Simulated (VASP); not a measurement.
The system is NbIr.

```
Ir Nb
1.0
     2.85035    0.00000    0.00000
     0.00000    2.85035    0.00000
     0.00000    0.00000    3.86100
Ir Nb
1 1
Cartesian
  0.0000 0.0000 0.0000
  1.4252 1.4252 1.9305
```

* Program: VASP 6.6.1
* Task: relaxation of cell and atoms
* Functional: PBE
* Potentials or basis: VASP PAW PBE potentials, release 64 (Ir, Nb_sv)
* Cutoff: 600 eV
* k mesh: 9 × 9 × 7
* Occupations: fermi-dirac, width 0.05 eV
* Spin: no spin polarisation

At the start: pressure 6.0 GPa; volume 15.68 Å³/atom.

Problem. Where does the relaxation end?

Solution. Over 6 steps the energy falls by 6.8 meV/atom and the volume is 16.02 Å³/atom (+2.2 %); space group P4/mmm (No. 123, to 0.05 Å).

The path:
```csv
step,energy change (eV),largest force (eV/Å),pressure (GPa),volume (Å³)
1,0.0000,0.0000,6.05,31.37
2,0.0836,0.0000,-14.14,34.13
3,-0.0135,0.0000,-0.21,32.09
4,-0.0135,0.0000,-0.10,32.08
5,-0.0135,0.0000,0.02,32.06
6,-0.0137,0.0000,0.10,32.05
```

Final structure:
```xyz
2
Lattice="2.8651 0.0000 0.0000 0.0000 2.8651 0.0000 0.0000 0.0000 3.9042" Properties=species:S:1:pos:R:3 pbc="T T T"
Ir    0.0000    2.8651    3.9042
Nb    1.4325    1.4325    1.9521
```

Cost: the PBE cell relaxation behind this (2 atoms in its input) took 2.4 min (wall time) on one MPI rank of Intel Xeon Platinum 8375C (Ice Lake). The command was `mpirun -np 1 vasp_std > vasp.out`. The host was shared, so the time is rough.
